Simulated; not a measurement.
## AlP: the gap under strain, fitted and tested

Plane-wave DFT, PBE, scalar-relativistic PAW potentials, cutoff 420 eV, no spin-orbit coupling; no spin polarisation. AlP in space group F-43m. Biaxial strain in the a-b plane; c and atoms relaxed (conventional cell); Kohn–Sham gaps sought over the whole zone.

| strain (%) | space group | gap (eV) |
| --- | --- | --- |
| -3.0 | I-4m2 | ? |
| -2.0 | I-4m2 | 1.458 |
| -1.0 | I-4m2 | 1.547 |
| +0.0 | F-43m | 1.632 |
| +1.0 | I-4m2 | 1.526 |
| +2.0 | I-4m2 | 1.426 |
| +3.0 | I-4m2 | 1.331 |

Fit the given gaps and predict the missing one.

Next to zero the slopes are +85 meV per % on the compressed side and -106 on the stretched side. The slope drops at zero, where the strain lowers the symmetry and can split a degenerate edge, with another member setting the gap on each side, so only the side of the missing row is fitted, by a line: E_g = 1.633 +0.0870 ε eV (ε in %; scatter 1 meV). At -3.0 % this gives 1.372 eV; the run gave 1.367 eV, 5 meV away. The fit holds.

Cost: about 1.7 core-minutes for the runs cited, on Intel Xeon Platinum 8559C (Emerald Rapids) (shared hosts).